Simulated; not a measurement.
# Relaxing GaIr

The calculation used DFT PBEsol, scalar-relativistic, plane waves, PAW. (420 eV cutoff, 14×14×14 k-mesh, Gaussian smearing of 0.10 eV, no spin polarisation)

What was changed: relaxed at 60 GPa.

Spin–orbit coupling is left out, which can shift energies with elements as heavy as these.

Other phases may be more stable at this pressure.

Command:

```bash
dft run input.yaml --threads 1 --pin off --max-ram 2560MiB --backend cpu --events-out ev --progress --plain --runs-dir out
```

Input:

```yaml
crystal:
  lattice:
    - [2.8529051896, 0.0, 0.0]
    - [0.0, 2.8529051896, 0.0]
    - [0.0, 0.0, 2.8529051896]
  atoms:
    - { symbol: Ga, position: [0.0, 0.0, 0.0] }
    - { symbol: Ir, position: [0.5, 0.5, 0.5] }
basis:
  ecutwfc: 420
kpoints:
  mp_grid: { grid: [14, 14, 14] }
hamiltonian:
  xc: pbesol
scf:
  occupations: { method: gaussian, width: 0.1 }
output:
  forces: true
  stress: true
  eigenvalues: true
relax:
  adjacent_minimum: "off"
  f_tol: 0.008
  max_steps: 50
  cell: { stress_tol: 0.08, p_target: 60.0 }
```

F is the free energy. Steps run on the plane waves of an earlier cell, but the last one, and at times one on the way, on a freshly chosen basis, so a repeated geometry can differ a little in energy. The relaxation lowers the enthalpy F + PV at the target pressure, so F itself can rise.

Steps:

```csv
step,F − F(1) (eV),largest force component (eV/Å),V (Å³/atom),P (GPa)
1,0.0000,0.000,11.610,63.01
2,-0.0865,0.000,11.725,57.99
3,-0.0525,0.000,11.679,59.98
4,-0.0526,0.000,11.679,59.98
```

Relaxed structure:

```xyz
2
Lattice="2.8585 0.0000 0.0000 0.0000 2.8585 0.0000 0.0000 0.0000 2.8585" Properties=species:S:1:pos:R:3 pbc="T T T"
Ga    0.0000    0.0000    0.0000
Ir    1.4293    1.4293    1.4293
```

It takes space group Pm-3m (No. 221, cubic). Conventional cell: a = 2.859 Å, b = 2.859 Å, c = 2.859 Å, α = 90.00°, β = 90.00°, γ = 90.00°. Ga (site symmetry m-3m) is surrounded by 8 Ir at 2.48 Å. Ir (site symmetry m-3m) is surrounded by 8 Ga at 2.48 Å.

The run converged. It took 14 s on 1 thread of Arm Neoverse V1 (shared host), peak memory 0.35 GiB.